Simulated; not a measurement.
# AlNi: checking an input

The cell (2 atoms) is AlNi as an experimental structure (space group Pm-3m). Source: COD entry 9008802, which need not be the ambient phase.

All numbers below come from an electronic-structure code, DFT, PBE, PAW, plane waves, scalar-relativistic.

```yaml
crystal:
  lattice:
    - [2.881, 0.0, 0.0]
    - [0.0, 2.881, 0.0]
    - [0.0, 0.0, 2.881]
  atoms:
    - { symbol: Al, position: [0.0, 0.0, 0.0] }
    - { symbol: Ni, position: [0.5, 0.5, 0.5], spin: 2.0 }
magnetization:
  spin_polarized: true
hamiltonian:
  xc: pbe
  pseudopotentials: { kind: paw }
basis:
  ecutwfc: 420
kpoints:
  mp_grid: { grid: [11, 11, 11] }
scf:
  occupations: { method: fixed }
  lower_state_search: "off"
  max_iter: 50
output:
  forces: true
  stress: true
```

With one magnetic atom in the cell its copies can only be parallel; orders in a larger cell may lie lower. Only one magnetic start was run, with no search, so the state need not be the lowest.

The run was started with:
```sh
dft run input.yaml --threads 2 --pin off --max-ram 5120MiB --backend cpu --events-out ev --progress --plain --runs-dir out
```

Machine: 2 threads of Intel(R) Xeon(R) Platinum 8259CL CPU @ 2.50GHz (Skylake/Cascade Lake) (shared host).

Question: Does the program run this input?

Answer: No, it refuses it: inconsistent input (scf.occupations.method, magnetization): a σ = 0 step fill (method: fixed, or a smearing width below the step floor) cannot realise an odd electron count (21) without a locked total moment — the per-k integer fill puts the same N_el/2 bands in each spin channel; set magnetization.spin_polarized: true with magnetization.spin_locking.lock_magnetization: hard and an odd magnetization.initial_magnetization (the unpaired electron then fills one channel), or use a smearing method with a finite width, such as fermi_dirac

Question: What has to change?

Answer: The setting at fault is “fixed occupations”: with Fermi–Dirac smearing of 0.1 eV and the automatic number of bands the same cell converges in 13 iterations, non-magnetic, no gap on the k-mesh. Changes that cure it: Fermi–Dirac smearing of 0.1 eV (13 iterations).
